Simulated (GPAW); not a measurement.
Runs of GPAW 26.7.0 on TaS2. Symmetry: P-3m1, No. 164, trigonal system. Conventional cell: a = 3.350 Å, b = 3.350 Å, c = 5.860 Å, α = 90.00°, β = 90.00°, γ = 120.00°. Ta (site symmetry -3m) has 6 S at 2.43 Å as nearest neighbours. Around S (site symmetry 3m) lie 3 Ta at 2.43 Å. 

```tsv
task	level	potentials or basis	spin	cell	k mesh	smearing	eigensolver	optimizer	fmax	max steps	target pressure	gap on the mesh (eV)	pressure (GPa)	largest force (eV/Å)
relaxation of cell and atoms	BLYP+D4	PAW data sets generated in the run's folder for this functional, pw	off	relaxed to 2 GPa	9 × 9 × 5	fermi-dirac 0.05 eV	davidson	BFGS	0.01 eV/Å	40	2 GPa	none	2.0	0.01
single point	LDA	the program's PAW data sets (release 1.2.1) made for this functional, pw	off	as given	9 × 9 × 5	gaussian 0.05 eV	-	-	-	-	-	none	1.3	0.77
relaxation of cell and atoms	PBEint	PAW data sets generated in the run's folder for this functional, pw	off	relaxed to 1 GPa	7 × 7 × 4	fermi-dirac 0.05 eV	-	LBFGS	0.02 eV/Å	40	1 GPa	none	1.1	0.01
band structure	RPBE+D3(BJ)	the program's PAW data sets (release 1.2.1) made for this functional, pw	SOC, no magnetisation	as given	7 × 7 × 4	fermi-dirac 0.02 eV	-	-	-	-	-	-	(c)	0.95
single point	revPBE+D4	the program's PAW data sets (release 1.2.1) made for this functional, pw	off	as given	9 × 9 × 5	gaussian 0.05 eV	-	-	-	-	-	none	6.0	1.38
single point	PBEsol	PAW data sets generated in the run's folder for this functional, pw	off	as given	9 × 9 × 5	gaussian 0.05 eV	-	-	-	-	-	none	(b)	1.04
band structure	r2SCAN	GPAW PAW data sets (gpaw-data 1.2.1), pw	off	as given	9 × 9 × 5	fermi-dirac 0.05 eV	-	-	-	-	-	-	(a)	1.02
```

Alike in all rows: cutoff (eV) 600.

**Question.** Estimate the missing entries.

**Answer.** (a) 8.0; (b) 4.7; (c) -6.1.

Caveats: the real-space grid changes only in steps as the cell moves (some runs); forces of over 1 eV/Å show positions far from the minimum, so gaps and moduli don't describe the material at rest (some runs); spin-orbit coupling was added after a scalar SCF, so levels and gaps hold it while energy, forces, pressure and moments don't (some runs); this program's spin-orbit splittings come out too wide for heavy elements (some runs); this functional lacks dispersion, which binds the layers, so the pressure and a relaxed spacing across them are unreliable (some runs); the PAW data sets were made with another functional, which shifts forces and pressure a little (some runs); spin-orbit coupling is left out, which moves the levels of the heavy elements (some runs).

A k mesh can miss the band edges, and rows without SOC leave out spin-orbit coupling on Ta.

A gap of «none» marks a metal or a gap under the smearing width.

Runs at the PBE level aren't shown here.

Wall times with 3 atoms in the input: LDA single point, 33 s; revPBE+D4 single point, 35 s; PBEsol single point, 36 s; RPBE+D3(BJ) band structure, 71 s; r2SCAN band structure, 3.6 min; PBEint cell relaxation, 4.8 min; BLYP+D4 cell relaxation, 13 min. They ran on one thread of Arm Neoverse V1 or Arm Neoverse V2. Each time covers all that its run computed. The hosts were shared, so the times are rough.
